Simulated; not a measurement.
## RbPH2O4, one structure, two calculations

Cell: a computed structure from the Materials Project (it need not be an observed phase).

Space group Fdd2 (No. 43); a = 10.7068, b = 10.7579, c = 7.2231 Å.

```csv
site,Wyckoff,site symmetry,x,y,z
Rb,8a,..2,0.5000,0.5000,0.7652
H,16b,1,0.3191,0.4590,0.3823
P,8a,..2,0.5000,0.5000,0.2485
O9,16b,1,0.6363,0.7212,0.6298
O13,16b,1,0.2211,0.8652,0.8877
```

One atom of each set is listed; the run and its k-mesh use a cell of 16 atoms with edges of 6.48, 6.46, 7.59 Å.

First run. Level of theory: DFT, PBE, plane waves and PAW, scalar-relativistic, 420 eV cutoff, Γ-centred 5×5×5 k-points, Fermi–Dirac smearing 0.02 eV.

```
site  V_zz (10²¹ V/m²)     η
  Rb             -2.92  0.58
   H              1.83  0.11
   P             -3.66  0.52
  O9             10.41  0.73
 O13              7.86  0.30
```

Second run. The same atoms and settings, except that the functional is r2SCAN and the cutoff is 500 eV.

(1) Given the first result, estimate the second.

## Answers

(1) 

```tsv
site	V_zz	η	change of V_zz
Rb	-2.92	0.59	0.00
H	1.71	0.13	-0.12
P	-3.82	0.52	-0.16
O9	10.59	0.73	+0.18
O13	7.99	0.29	+0.13
```

The largest change of V_zz is on O9, from 10.41 to 10.59. In per cent, |V_zz| changes by 0 on Rb, -7 on H, +4 on P, +2 on O (all sites that start above 0.5).

Without spin–orbit coupling (the program notes it for Rb) the gradients can shift by some per cent, and by up to a factor of two, as the program warns.
For the first run: At this cell the PBE pressure is 5 GPa, so with PBE the cell would grow if it were relaxed. The entry's cell may itself be off. The largest force is 1.0 eV/Å, so the atoms aren't at the calculated equilibrium and relaxing them would move these values.
For the second run: The largest force is 0.3 eV/Å, so the atoms aren't at the calculated equilibrium and relaxing them would move these values.

Time and hardware: of two timed runs behind this (inputs of 16 atoms), the shorter needed 51 s of wall time and the longer 93 s, on one thread of Arm Neoverse V1. Launch command: `dft run input.yaml --threads 1 --pin off --max-ram 2560MiB --backend cpu --events-out ev --progress --plain --runs-dir out`. The hosts were shared with other jobs. The program was a development build.
